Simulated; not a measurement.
TiB at several levels of theory

One geometry, relaxed with PBE, and single points on it; plane waves with PAW potentials, scalar-relativistic unless the row names spin-orbit coupling. No spin polarisation. Meshes are on the primitive cell of 2 atoms. Gaps are the least over mesh and band path; pressure is positive in compression. Smearing is Gaussian, 0.10 eV.

```cif
data_structure
_symmetry_space_group_name_H-M 'P 1'
_symmetry_Int_Tables_number 1
_cell_length_a 3.5070
_cell_length_b 3.5070
_cell_length_c 3.5070
_cell_angle_alpha 60.000
_cell_angle_beta 60.000
_cell_angle_gamma 60.000
_cell_volume 30.50
loop_
_atom_site_label
_atom_site_type_symbol
_atom_site_fract_x
_atom_site_fract_y
_atom_site_fract_z
_atom_site_occupancy
Ti1 Ti 0.75000 0.75000 0.75000 1
B1 B 0.00000 0.00000 0.00000 1
```

| level | cutoff (eV) | k mesh | gap (eV) | pressure (GPa) | rough cost with bands (core-min) |
| --- | --- | --- | --- | --- | --- |
| PBE | 420 | 14×14×14 | 0 | 0.0 | 0.6 |
| r2SCAN | 500 | 14×14×14 | 0 | -0.4 | 0.9 |
| PBEsol | 420 | 14×14×14 | 0 | -3.3 | 0.6 |